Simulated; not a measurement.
# Ti3Al5: how the energy converges with the cutoff

Ti3Al5, P1, a = 3.850 Å, b = 4.085 Å, c = 8.099 Å, α, β, γ = 89.3°, 89.9°, 89.2°. The program: PBE, PAW, cutoff varied, Γ-centred 8×8×4 mesh on 8 atoms, Gaussian smearing 0.10 eV; no spin polarisation. Single points at one geometry with displaced atoms, the cutoff alone changed; ΔE is the energy at zero smearing over the run at 600 eV. The runs up to 350 eV lie under the cutoff recommended for these PAW datasets.

| cutoff (eV) | ΔE (meV/atom) |
| --- | --- |
| 200 | 2242.91 |
| 250 | 445.45 |
| 300 | ? |
| 350 | 8.38 |
| 420 | 0.79 |

Assume ΔE falls exponentially with the cutoff, fit y = ln ΔE against x, the cutoff in eV, to the other rows, and predict the missing value.

y = 7.716, 6.099, 2.126, -0.236. Means x = 305.0, y = 3.9263; Σ(Δx)² = 29300, ΣΔxΔy = -1077; the slope is their ratio. y = 15.14 − 0.03676 x, a factor of ten per 63 eV. At 300 eV this gives ΔE = 61.07 meV/atom. The run gave 67.15, a ratio of 0.91. Between neighbouring rows the decay runs from a factor of ten per 55 eV to one per 71 eV, so one exponential is only a rough guide.

10 further runs of this set didn't finish or converge.

Cost: 6 runs of about 6.7 core-minutes in all, on Intel Xeon Processor @ 2.50GHz (Skylake/Cascade Lake) (shared hosts).